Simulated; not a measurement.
BaAu2 under pressure: fit and missing row

BaAu2, P6/mmm, a = 4.838 Å, c = 4.202 Å. The structure is a COD entry; whether it is the stable form wasn't checked. The program: r2SCAN, PAW, 500 eV, Γ-centred 12×12×10 mesh on 3 atoms, Gaussian smearing 0.10 eV; no spin polarisation. Cell and atoms are relaxed at each pressure, and no other structure is tried, so the rows at high pressure may lie past a change of phase.

| V (Å³/atom) | P (GPa) |
| --- | --- |
| 17.414 | 59.99 |
| 19.795 | 30.01 |
| 22.525 | 15.03 |
| 24.638 | 8.00 |
| ? | 2.99 |
| 28.388 | 0.01 |
| 30.574 | -3.00 |

Q: Take V0 = 28.388 Å³/atom, count pressures from its P0 = 0.01 GPa, fit the third-order Birch–Murnaghan form to the other rows, and predict the missing volume.

A: With the Eulerian strain f = ½[(V0/V)^(2/3) − 1] and y = (P − P0)/[3f(1 + 2f)^(5/2)], the form is the line y = B0 + 1.5 B0 (B0′ − 4) f. Rows (f, y): 0.19257, 46.0; 0.13585, 40.4; 0.08338, 40.8; 0.04953, 42.5; -0.02413, 47.1. Means f = 0.08744, y = 43.360; Σ(Δf)² = 0.02730, ΣΔfΔy = -0.2400; the slope is their ratio. y = 44.13 − 8.793 f GPa, so B0 = 44.1 GPa and B0′ = 4 + 2 × (-8.793)/(3 × 44.13) = 3.87. P = 2.99 GPa is met at f = 0.02045 (y = 43.95), so V = V0 (1 + 2f)^(−3/2) = 26.732 Å³/atom. The run gave 26.706 Å³/atom, so the fit is 0.026 Å³/atom too high, within the rms miss on the fitted rows (0.233 Å³/atom). With a term in f² added B0′ becomes 2.64, so this figure hangs on the form.

The mesh isn't the same in all rows (12×12×10, 12×12×12, 12×12×14). Spin–orbit coupling is left out, which can shift energies with elements as heavy as these.

Timing: 7 of the runs behind this (inputs of 3 atoms) took 3.1 to 4.6 min of wall time each (median 3.4 min), on one thread of Arm Neoverse V1 or Arm Neoverse V2. Of these: r2SCAN cell relaxation, 3.1 min. Launch command: `dft run input.yaml --threads 1 --pin off --max-ram 2560MiB --backend cpu --events-out ev --progress --plain --runs-dir out`. The hosts were shared, and the program was a development build.
